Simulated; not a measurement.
# NiCl2: how the settings move a relaxation

Question: which choices in the input matter for NiCl2?

Computed with an electronic-structure code (reference: DFT, LDA, PAW with the program's default frozen-core files, scalar-relativistic, unless a step's input says otherwise).

## 1. The structure to begin with

Symmetry: R-3m, No. 166, trigonal system. Conventional cell: a = 3.471 Å, b = 3.471 Å, c = 17.873 Å, α = 90.00°, β = 90.00°, γ = 120.00°. Ni (site symmetry -3m) has 6 Cl at 2.40 Å as nearest neighbours. Cl (site symmetry 3m) has 3 Ni at 2.40 Å as nearest neighbours.

Structure file:

```
CELL_PARAMETERS angstrom
1.73572 1.00212 5.95762
-1.73572 1.00212 5.95762
0.00000 -2.00424 5.95762
ATOMIC_POSITIONS crystal
Ni 0.00000 0.00000 0.00000
Cl 0.25987 0.25987 0.25987
Cl 0.74013 0.74013 0.74013
```

## 2. The reference run

The input, input.yaml:

```yaml
crystal:
  lattice:
    - [1.7357220491, 1.0021195923, 5.9576157541]
    - [-1.7357220491, 1.0021195923, 5.9576157541]
    - [0.0, -2.0042391846, 5.9576157541]
  atoms:
    - { symbol: Ni, position: [0.0, 0.0, 0.0], spin: 1.5 }
    - { symbol: Cl, position: [0.25986553, 0.25986553, 0.25986553] }
    - { symbol: Cl, position: [0.74013447, 0.74013447, 0.74013447] }
magnetization:
  spin_polarized: true
kpoints:
  mp_grid: { grid: [11, 11, 11] }
scf:
  occupations: { method: fermi_dirac, width: 0.05 }
hamiltonian:
  xc: lda
  pseudopotentials: { kind: paw }
output:
  forces: true
  stress: true
  efg: { contact_densities: true }
relax:
  f_tol: 0.005
  max_steps: 80
  cell: {}
```

Started as:

```bash
> dft run input.yaml --threads 1 --pin off --max-ram 6144MiB --backend cpu --events-out ev --progress --plain --runs-dir out
```

The main lines of its log:

```text
[...]
Basis set: ecut = 420 eV, 1225 PW (Γ), FFT grids on a1−a3, a2−a3, a3
[...]
Magnetic group: BNS 166.97 (UNI 1327), of the structure as read, at distance tolerance 4.0e-5 Å
k-points: 146 of 1331
[...]
SCF iter   1: F=—  HF=-7864.436325 eV  |F-HF|=—  |Δ(HF+E_count)|=         —  Δρ=1.53e-1 (↑7.60e-2 ↓1.53e-1)  dr2=3.44e1  dr2_m=9.35e-1  M=1.669 μB ∫|m|=1.669 μB  β_m=0.30  ethr=3.10e-3  ⟨swp⟩=5.6  Hψ=28084  notcnv=0
[...]
preconditioner: auto → Kerker (q_TF=auto, 2.442 Å⁻¹)  [metal: Δε(μ)=0.004 eV  Ē_g=10.990 eV  σ=0.050 eV  W_gap=0.02  n_scr=16 (ndim 8)  ℏωp=23.1 eV  f_vac=0.130  D(μ)=3.12/eV (n_scr^D=28)]
[...]
SCF iter   2: F=—  HF=-7863.967541 eV  |F-HF|=—  |Δ(HF+E_count)|=   4.69e-1  Δρ=3.96e-2 (↑2.57e-2 ↓3.96e-2)  dr2=4.38e0  dr2_m=1.94e-1  M=1.984 μB ∫|m|=1.990 μB  β_m=0.33  ethr=3.10e-3  ⟨swp⟩=3.1  Hψ=17361  notcnv=0
[...]
relax step   1: F+E_penalty+E_count = -7863.06069536 eV  Δ(F+E_penalty+E_count) = +0.000e0 eV  max|allowed force component| = 6.570e-1 eV/Å  Δτ_max = 0.0000 Å  P = -5.903 GPa  Ω = 62.176 Å³  (13 SCF iters, dr2 threshold 1.00e-7 eV, accepted)
[...]
Basis set: ecut = 420 eV, 1129 PW (Γ), FFT grids on a1−a3, a2−a3, a3
[...]
relax step   2: F+E_penalty+E_count = -7863.15684908 eV  Δ(F+E_penalty+E_count) = -9.615e-2 eV  max|allowed force component| = 3.018e-1 eV/Å  Δτ_max = 0.0125 Å  P = -2.774 GPa  Ω = 58.281 Å³  energy of the carried Pulay correction = +4.860e-4 eV  (8 SCF iters,
[...]
Basis set: ecut = 420 eV, 1075 PW (Γ), FFT grids on a1−a3, a2−a3, a3
[...]
relax step   3: F+E_penalty+E_count = -7863.18041105 eV  Δ(F+E_penalty+E_count) = -2.356e-2 eV  max|allowed force component| = 8.526e-2 eV/Å  Δτ_max = 0.0337 Å  P = +1.003 GPa  Ω = 54.074 Å³  energy of the carried Pulay correction = +1.048e-3 eV  (7 SCF iters,
[...]
relax step   4: F+E_penalty+E_count = -7863.18257252 eV  Δ(F+E_penalty+E_count) = -2.161e-3 eV  max|allowed force component| = 1.766e-2 eV/Å  Δτ_max = 0.0046 Å  P = +0.026 GPa  Ω = 54.838 Å³  energy of the carried Pulay correction = +9.426e-4 eV  (8 SCF iters,
[...]
relax step   5: F+E_penalty+E_count = -7863.18301975 eV  Δ(F+E_penalty+E_count) = -4.472e-4 eV  max|allowed force component| = 5.745e-3 eV/Å  Δτ_max = 0.0105 Å  P = -0.021 GPa  Ω = 54.491 Å³  energy of the carried Pulay correction = +9.901e-4 eV  (8 SCF iters,
[...]
relax step   6: F+E_penalty+E_count = -7863.18306254 eV  Δ(F+E_penalty+E_count) = -4.279e-5 eV  max|allowed force component| = 1.309e-4 eV/Å  Δτ_max = 0.0012 Å  P = -0.003 GPa  Ω = 54.423 Å³  energy of the carried Pulay correction = +9.994e-4 eV  (7 SCF iters,
[...]
relax step   7: F+E_penalty+E_count = -7863.18199261 eV  Δ(F+E_penalty+E_count) = +1.070e-3 eV  max|allowed force component| = 1.139e-5 eV/Å  Δτ_max = 0.0000 Å  P = +0.002 GPa  Ω = 54.423 Å³  stress off target by 7.32e-3 GPa  SCF on the basis re-selected at th
[...]
SCF converged after 10 iterations
Magnetization: 1.9994 μB (16.9997 up, 15.0003 down)
[...]
Free energy (F): -7863.181993 eV
[...]
E sigma→0 (E₀):  -7863.181876 eV
[...]
Fermi energy:    7.029021 eV
[...]
  P = ⅓ Tr σ = 0.0017 GPa (0.017 kbar)
[...]
--- Relaxed structure (6 steps of the walk, 6 accepted, 1 SCFs on fresh bases) ---
[...]
```

Run time: 2.1 min. Hardware: 1 thread of Arm Neoverse V2, shared host; peak memory 0.58 GiB.

## 3. Changing settings: mp_grid.grid [9, 9, 9], occupations.width 0.1

input.yaml, as its differences from that of step 2:

```diff
@@ -12,5 +12,5 @@
 kpoints:
-  mp_grid: { grid: [11, 11, 11] }
+  mp_grid: { grid: [9, 9, 9] }
 scf:
-  occupations: { method: fermi_dirac, width: 0.05 }
+  occupations: { method: fermi_dirac, width: 0.1 }
 hamiltonian:
@@ -22,2 +22,6 @@
   efg: { contact_densities: true }
+  write_density: true
+  write_potential: true
+  elf: true
+  volumetric_format: npy
 relax:
```

Started as:

```bash
> dft run input.yaml --threads 1 --pin off --max-ram 6144MiB --backend cpu --events-out ev --progress --plain --runs-dir out
```

Output:

```text
The last accepted step is kept in <dir> (removed where the run ends without a failure and the disk answers)
basis.fft_grid_basis auto: the FFT boxes are laid along the combinations [[1, -1, 0], [0, 1, 0], [0, -1, 1]] of the cell's own vectors, 3.471, 6.286 and 3.471 Å long. The dense box has 24×45×24 points. Along the cell's own vectors, as sized, it would have 45×45×45, 3.52 times as many. Of the 12 symmetry operations that the crystal satisfies within crystal.symmetry.tolerance (time reversal apart; of a slab, those that keep its plane) the dense box along the cell's own vectors carries 12, and the one as laid loses 8 of those. basis.fft_grid_basis: typed keeps the cell's own vectors: state it where this run's energies or levels are differenced outside the engine with another run's, or held beside a run that keeps those vectors. Those combinations have planes normal to reciprocal vector 3, as the cell's own vectors have. Each planar average written beside output.write_density, output.write_potential has a row for each plane of the box: 24. The volumetric files lie along those combinations, not along the cell's own vectors: a cube or XSF file states them, and fields.json those of NumPy files.
Engine: dft
Pseudopotentials: kind: paw
Pseudopotential: Ni, paw, valence charge 18, recommended cutoff 420 eV (normal)
Pseudopotential: Cl, paw, valence charge 7, recommended cutoff 420 eV (normal)
Functional definition: SPW92
  exchange = slater_x
  correlation = pw_c
Crystal: 3 atoms, lattice volume = 62.176 Å³
Basis set: ecut = 420 eV, 1225 PW (Γ), FFT grids on a1−a2, a2, −a2+a3
Bands: 21, of which v1, the nominal top of the filled ones, is band 16 counted from 1 (15 counted from 0)
Symmetry: 12 space group operations
Space group: R-3m (ITA 166), of the structure as read, at distance tolerance 4.0e-5 Å
Magnetic group: BNS 166.97 (UNI 1327), of the structure as read, at distance tolerance 4.0e-5 Å
k-points: 85 of 729
Non-local potential: Ni, projectors of the file, l = 0: 3, l = 1: 2, l = 2: 3, l = 3: 1
Non-local potential: Cl, projectors of the file, l = 0: 2, l = 1: 2, l = 2: 2
PAW form: soft (Blöchl's): semilocal exchange-correlation on the pseudo side does not see the compensation charge
PAW frozen core: Ni, regenerated for the run's functional, and the local potential with it (the file was generated under x = pbe(κ = 0.804, μ = 0.2195149727645171), c = pbe(β = 0.06672455060314922))
PAW frozen core: Cl, regenerated for the run's functional, and the local potential with it (the file was generated under x = pbe(κ = 0.804, μ = 0.2195149727645171), c = pbe(β = 0.06672455060314922))
PAW one-centre angular grid: Ni, 590 points (default); XC on 64 Gauss nodes
PAW one-centre angular grid: Cl, 110 points (default); XC on 64 Gauss nodes
Initial density: superposition of atomic densities (chi_scale 0.1, normalization cell, long waves kept (reshape's long-wave potential 0.28 eV rms))
Starting moments: Σ|m| = 1.5 μB on 1 of 3 sites
Initial wavefunctions: pseudopotential atomic-orbital guess
Functional: x = slater, c = lda
SCF iter   1: F=—  HF=-7864.411605 eV  |F-HF|=—  |Δ(HF+E_count)|=         —  Δρ=1.56e-1 (↑7.48e-2 ↓1.56e-1)  dr2=3.48e1  dr2_m=9.95e-1  M=1.525 μB ∫|m|=1.526 μB  β_m=0.30  ethr=3.10e-3  ⟨swp⟩=5.3  Hψ=16049  notcnv=0
Mixer restart at iter 1: flushing history
preconditioner: auto → Kerker (q_TF=auto, 2.442 Å⁻¹)  [metal: Δε(μ)=0.007 eV  Ē_g=10.969 eV  σ=0.100 eV  W_gap=0.02  n_scr=16 (ndim 8)  ℏωp=23.1 eV  f_vac=0.130  D(μ)=2.91/eV (n_scr^D=28)]
spin=Collinear: Kerker preconditioning applied to the charge; magnetization (m = ρ↑ − ρ↓) channel mixes plain (no charge-response kernel on spin).
SCF iter   2: F=—  HF=-7863.967174 eV  |F-HF|=—  |Δ(HF+E_count)|=   4.44e-1  Δρ=3.94e-2 (↑2.42e-2 ↓3.94e-2)  dr2=4.37e0  dr2_m=1.70e-1  M=1.893 μB ∫|m|=1.899 μB  β_m=0.33  ethr=3.10e-3  ⟨swp⟩=3.1  Hψ=10119  notcnv=0
SCF iter   3: F=—  HF=-7863.605148 eV  |F-HF|=—  |Δ(HF+E_count)|=   3.62e-1  Δρ=2.63e-2 (↑1.85e-2 ↓2.63e-2)  dr2=2.61e0  dr2_m=7.30e-2  M=1.919 μB ∫|m|=1.933 μB  β_m=0.50  ethr=3.10e-3  ⟨swp⟩=2.6  Hψ=6357  notcnv=0
SCF iter   4: F=—  HF=-7863.011788 eV  |F-HF|=—  |Δ(HF+E_count)|=   5.93e-1  Δρ=1.72e-2 (↑7.77e-3 ↓1.72e-2)  dr2=3.70e-1  dr2_m=2.01e-2  M=1.970 μB ∫|m|=2.010 μB  β_m=0.75  ethr=3.10e-3  ⟨swp⟩=3.1  Hψ=7006  notcnv=0
SCF iter   5: F=—  HF=-7863.071158 eV  |F-HF|=—  |Δ(HF+E_count)|=   5.94e-2  Δρ=6.99e-3 (↑6.99e-3 ↓4.48e-3)  dr2=4.83e-2  dr2_m=1.40e-2  M=1.982 μB ∫|m|=2.019 μB  β_m=0.72  ethr=1.16e-3  ⟨swp⟩=2.4  Hψ=7215  notcnv=0
SCF iter   6: F=—  HF=-7863.062055 eV  |F-HF|=—  |Δ(HF+E_count)|=         —  Δρ=3.03e-3 (↑3.03e-3 ↓2.85e-3)  dr2=1.35e-2  dr2_m=3.28e-3  M=1.990 μB ∫|m|=2.030 μB  β_m=0.72  ethr=1.51e-4  ⟨swp⟩=2.0  Hψ=4729  notcnv=0
Mixer restart at iter 6: flushing history
SCF iter   7: F=—  HF=-7863.063162 eV  |F-HF|=—  |Δ(HF+E_count)|=   1.11e-3  Δρ=2.53e-3 (↑2.53e-3 ↓2.18e-3)  dr2=1.35e-2  dr2_m=4.49e-5  M=1.989 μB ∫|m|=2.030 μB  β_m=0.85  ethr=4.22e-5  ⟨swp⟩=2.0  Hψ=4566  notcnv=0
SCF iter   8: F=—  HF=-7863.064656 eV  |F-HF|=—  |Δ(HF+E_count)|=   1.49e-3  Δρ=2.46e-3 (↑1.58e-3 ↓2.46e-3)  dr2=8.19e-3  dr2_m=1.46e-4  M=1.990 μB ∫|m|=2.031 μB  β_m=0.72  ethr=4.21e-5  ⟨swp⟩=2.0  Hψ=6817  notcnv=0
SCF iter   9: F=—  HF=-7863.062454 eV  |F-HF|=—  |Δ(HF+E_count)|=   2.20e-3  Δρ=9.59e-4 (↑4.17e-4 ↓9.59e-4)  dr2=3.12e-3  dr2_m=6.60e-5  M=1.989 μB ∫|m|=2.030 μB  β_m=0.86  ethr=2.56e-5  ⟨swp⟩=2.4  Hψ=7218  notcnv=0
SCF iter  10: F=—  HF=-7863.062164 eV  |F-HF|=—  |Δ(HF+E_count)|=   2.90e-4  Δρ=7.23e-4 (↑2.68e-4 ↓7.23e-4)  dr2=6.06e-4  dr2_m=3.87e-5  M=1.989 μB ∫|m|=2.031 μB  β_m=0.93  ethr=9.73e-6  ⟨swp⟩=2.0  Hψ=4372  notcnv=0
SCF iter  11: F=—  HF=-7863.062115 eV  |F-HF|=—  |Δ(HF+E_count)|=   4.94e-5  Δρ=1.61e-4 (↑1.15e-4 ↓1.61e-4)  dr2=5.03e-5  dr2_m=5.20e-7  M=1.989 μB ∫|m|=2.031 μB  β_m=0.85  ethr=1.89e-6  ⟨swp⟩=2.4  Hψ=5063  notcnv=0
SCF iter  12: F=—  HF=-7863.062103 eV  |F-HF|=—  |Δ(HF+E_count)|=   1.15e-5  Δρ=4.77e-5 (↑1.06e-5 ↓4.77e-5)  dr2=2.78e-6  dr2_m=4.09e-7  M=1.989 μB ∫|m|=2.031 μB  β_m=0.92  ethr=1.57e-7  ⟨swp⟩=2.0  Hψ=5093  notcnv=0
SCF iter  13: F=—  HF=-7863.062103 eV  |F-HF|=—  |Δ(HF+E_count)|=   7.24e-8  Δρ=1.02e-5 (↑4.48e-6 ↓1.02e-5)  dr2=1.49e-7  dr2_m=5.45e-9  M=1.989 μB ∫|m|=2.031 μB  β_m=0.96  ethr=8.69e-9  ⟨swp⟩=2.1  Hψ=4794  notcnv=0
SCF iter  14: F=-7863.062103 eV  HF=-7863.062103 eV  |F-HF|=1.20e-9  |Δ(HF+E_count)|=   1.84e-8  Δρ=1.08e-6 (↑7.02e-7 ↓1.08e-6)  dr2=1.70e-9  dr2_m=9.37e-11  M=1.989 μB ∫|m|=2.031 μB  ethr=3.13e-10  ⟨swp⟩=5.9  Hψ=20996  notcnv=0
SCF 1 converged in 14 iterations: F = -7863.062103 eV  dr2 = 1.70e-9
relax step   1: F+E_penalty+E_count = -7863.06210297 eV  Δ(F+E_penalty+E_count) = +0.000e0 eV  max|allowed force component| = 6.566e-1 eV/Å  Δτ_max = 0.0000 Å  P = -5.908 GPa  Ω = 62.176 Å³  (14 SCF iters, dr2 threshold 1.00e-7 eV, accepted)
[... 16 lines left out ...]
relax step   2: F+E_penalty+E_count = -7863.15865435 eV  Δ(F+E_penalty+E_count) = -9.655e-2 eV  max|allowed force component| = 3.034e-1 eV/Å  Δτ_max = 0.0129 Å  P = -2.793 GPa  Ω = 58.263 Å³  energy of the carried Pulay correction = +4.895e-4 eV  (8 SCF iters, dr2 threshold 3.00e-7 eV, accepted)
[... 13 lines left out ...]
relax step   3: F+E_penalty+E_count = -7863.18265517 eV  Δ(F+E_penalty+E_count) = -2.400e-2 eV  max|allowed force component| = 8.683e-2 eV/Å  Δτ_max = 0.0345 Å  P = +1.019 GPa  Ω = 53.989 Å³  energy of the carried Pulay correction = +1.062e-3 eV  (8 SCF iters, dr2 threshold 3.00e-7 eV, accepted)
[... 13 lines left out ...]
relax step   4: F+E_penalty+E_count = -7863.18488021 eV  Δ(F+E_penalty+E_count) = -2.225e-3 eV  max|allowed force component| = 1.752e-2 eV/Å  Δτ_max = 0.0048 Å  P = +0.025 GPa  Ω = 54.773 Å³  energy of the carried Pulay correction = +9.539e-4 eV  (9 SCF iters, dr2 threshold 3.00e-7 eV, accepted)
[... 12 lines left out ...]
relax step   5: F+E_penalty+E_count = -7863.18533495 eV  Δ(F+E_penalty+E_count) = -4.547e-4 eV  max|allowed force component| = 5.788e-3 eV/Å  Δτ_max = 0.0106 Å  P = -0.020 GPa  Ω = 54.423 Å³  energy of the carried Pulay correction = +1.002e-3 eV  (8 SCF iters, dr2 threshold 3.70e-8 eV, accepted)
[... 11 lines left out ...]
relax step   6: F+E_penalty+E_count = -7863.18537827 eV  Δ(F+E_penalty+E_count) = -4.331e-5 eV  max|allowed force component| = 1.258e-4 eV/Å  Δτ_max = 0.0012 Å  P = -0.003 GPa  Ω = 54.356 Å³  energy of the carried Pulay correction = +1.011e-3 eV  (7 SCF iters, dr2 threshold 2.34e-8 eV, accepted)
[... 14 lines left out ...]
relax step   7: F+E_penalty+E_count = -7863.18430616 eV  Δ(F+E_penalty+E_count) = +1.072e-3 eV  max|allowed force component| = 1.425e-5 eV/Å  Δτ_max = 0.0000 Å  P = +0.001 GPa  Ω = 54.356 Å³  stress off target by 7.52e-3 GPa  SCF on the basis re-selected at this cell (its energy is not comparable with the rows above)  (10 SCF iters)
basis re-selected at this cell: Δ(F+E_penalty+E_count) = +1.072e-3 eV, ΔP = +0.005 GPa vs the last step (what re-selecting the basis moved, of the pressure what is left beyond the Pulay correction that the steps carried, after the strain that the cell walked since its last selection, with what the two solves' SCF thresholds leave and, on support functions, any second-order correction that the steps lacked; it is no measure of the basis error at this ecutwfc). The dense FFT grid was sized anew with the basis: this SCF ran on 24×40×24 points, the steps before it on 24×45×24, so part of this shift can come from that change (see relax.cell in the input reference). This SCF's stress stands 7.52e-3 GPa from its target on what of the cell is left free (relax.cell.stress_tol is 5.00e-2 GPa) and its largest allowed force component is 1.42e-5 eV/Å (relax.f_tol is 5.00e-3 eV/Å): within both
SCF converged after 10 iterations
Magnetization: 1.9770 μB (16.9885 up, 15.0115 down)
Absolute magnetization: 2.0150 μB (∫|ρ↑−ρ↓|, with the PAW one-centre terms)
Spin contamination: 0.0033 ħ² per cell (⟨S²⟩ above its minimum at these occupations)
Per-site moments (μB) at R_I (Å): [(1.368535330382191, 0.9581353635504863), (0.2352616062169705, 0.9581353635504863), (0.23526160621697081, 0.9581353635504866)]
Free energy (F): -7863.184306 eV
Harris-Foulkes:  -7863.184306 eV  (|F-HF|=1.82e-12)
Internal energy: -7863.172328 eV  (E = F + TS)
E sigma→0 (E₀):  -7863.178317 eV
Entropy (-TS):   -0.011978 eV (-3.993 meV/atom)
Fermi energy:    7.050011 eV
--- Per-component energies (eV) ---
  E_band       = -487.168623
  E_kinetic    = 603.248512
  E_local      = -6135.831975  (includes V_loc(G=0)·N_el)
  E_nonlocal   = 705.171524
  E_hartree    = 2608.535359
  E_xc         = -294.861865
  E_vxc        = -350.366340  (∫ρ·V_xc dr)
  E_paw        = -2816.431776  (= ΣΔE_a)
  E_vpaw       = -526.461556  (= ΣTr[D̂ρ^β])
  E_aug_tail   = 0.000607  (compensation charges beyond the density's cutoff)
  E_ewald      = -2533.817818
  E_core_change = 0.815104  (= ΣΔE_core)
  E_smearing   = -0.011978  (= −TS)
  E_closure    = 0.000000  (closes the sum)
  Σ components = -7863.184306   (vs F -7863.184306, Δ=0.00e0)
--- Forces (eV/Å), atoms counted from 1 ---
  atom   1  Ni    -0.00000000    -0.00000000    -0.00000000
  atom   2  Cl     0.00000000     0.00000000    -0.00001425
  atom   3  Cl    -0.00000000    -0.00000000     0.00001425
  max |Σ_I F_I| component: 3.39e-21 eV/Å
--- Stress (GPa, compression-positive) ---
        0.005935       0.000000       0.000000
        0.000000       0.005935       0.000000
        0.000000       0.000000      -0.007523
  P = ⅓ Tr σ = 0.0014 GPa (0.014 kbar)
--- PAW observables at the nuclei: V_zz in 10²¹ V/m², potentials from the cell's mean, atoms counted from 1 ---
  atom   1  Ni V_zz =    +0.846297   η = 0.0000   by run symmetry: allowed
            electrostatic potential = -3564.985061 V   contact ρ = 129683.500119 e/Å³   contact ρ_s (e/Å³): all electrons -1.990190, valence +2.056969
  atom   2  Cl V_zz =    -3.595243   η = 0.0000   by run symmetry: allowed
            electrostatic potential = -1775.994631 V   contact ρ = 23907.475188 e/Å³   contact ρ_s (e/Å³): all electrons +1.455734, valence +1.605471
  atom   3  Cl V_zz =    -3.595243   η = 0.0000   by run symmetry: allowed
            electrostatic potential = -1775.994631 V   contact ρ = 23907.475188 e/Å³   contact ρ_s (e/Å³): all electrons +1.455734, valence +1.605471
--- Band table (eV; the first three rows and the last of 170) ---
  k-point 0 ↑: bands = ["-96.4057", "-57.2150", "-57.2150", "-57.2134", "-9.8866", "-8.4805", "0.4853", "2.1092", "2.1092", "4.5639", "4.5639", "4.8104", "4.8104", "5.0420", "5.1078", "6.7616", "6.7616", "11.3763", "12.3330", "15.3946", "15.3946"]
  k-point 1 ↑: bands = ["-96.4057", "-57.2155", "-57.2151", "-57.2134", "-9.7744", "-8.4487", "0.6321", "1.9776", "2.1349", "3.8474", "4.1873", "4.7668", "4.9990", "5.1047", "5.2806", "6.4495", "6.6611", "11.9838", "12.9389", "14.7868", "15.7688"]
  k-point 2 ↑: bands = ["-96.4056", "-57.2168", "-57.2154", "-57.2132", "-9.4646", "-8.3742", "1.0089", "1.6940", "2.1939", "2.6024", "3.7674", "4.5023", "4.7505", "5.2517", "5.3587", "6.1666", "6.5103", "13.0120", "13.4138", "14.9794", "16.2521"]
  k-point 84 ↓: bands = ["-94.7443", "-55.6118", "-55.6114", "-55.6003", "-9.3204", "-8.4224", "1.8559", "2.5354", "3.0272", "4.0634", "4.2567", "4.6479", "5.7135", "5.8677", "6.3169", "7.7149", "7.9837", "13.4179", "13.5355", "15.5315", "15.9069"]
--- Relaxed structure (6 steps of the walk, 6 accepted, 1 SCFs on fresh bases) ---
  F+E_penalty+E_count = -7863.18430616 eV   max|allowed force component| = 1.425e-5 eV/Å   (the final SCF, on the basis selected at the relaxed cell)
  cell:  # Å, volume = 54.3565 Å³
    - [1.685254745680621, 0.9729822810718011, 5.524962735583583]
    - [-1.685254745680621, 0.9729822810718011, 5.524962735583583]
    - [1.8316232124527422e-33, -1.9459645621436021, 5.524962735583583]
  atoms:
    - { symbol: Ni, position: [-1.6176526050179528e-20, -1.617652605017905e-20, -1.6176526050178698e-20] }
    - { symbol: Cl, position: [0.25681834650927166, 0.25681834650927166, 0.25681834650927166] }
    - { symbol: Cl, position: [0.7431816534907285, 0.7431816534907285, 0.7431816534907285] }
```

Wall time 88 s (1 thread of Arm Neoverse V2, shared host); peak memory 0.48 GiB.

Changing the k-point mesh and smearing moves the energy by +1.2 meV/atom (σ→0 values), and the final volume goes from 54.42 to 54.36 Å³. More than one kind of setting changed, and this run alone doesn't tell their shares apart.

## 4. Side by side

```csv
run,ending,energy change,pressure (GPa),abs. moment (μB),force (eV/Å),cycles,time
reference,converged,0,0.0,2.04,0.00,61,2.1 min
"1: mp_grid.grid [9, 9, 9], occupations.width 0.1",converged,+1.2 meV/atom (σ→0),0.0,2.02,0.00,64,88 s
```

Times don't compare one to one where runs were asked for different outputs or read a saved state (see the inputs); cycles may leave out searches for a lower state.

What this shows: Changing the k-point mesh and smearing moves the energy by +1.2 meV/atom (σ→0 values), and the final volume goes from 54.42 to 54.36 Å³. More than one kind of setting changed, and this run alone doesn't tell their shares apart.
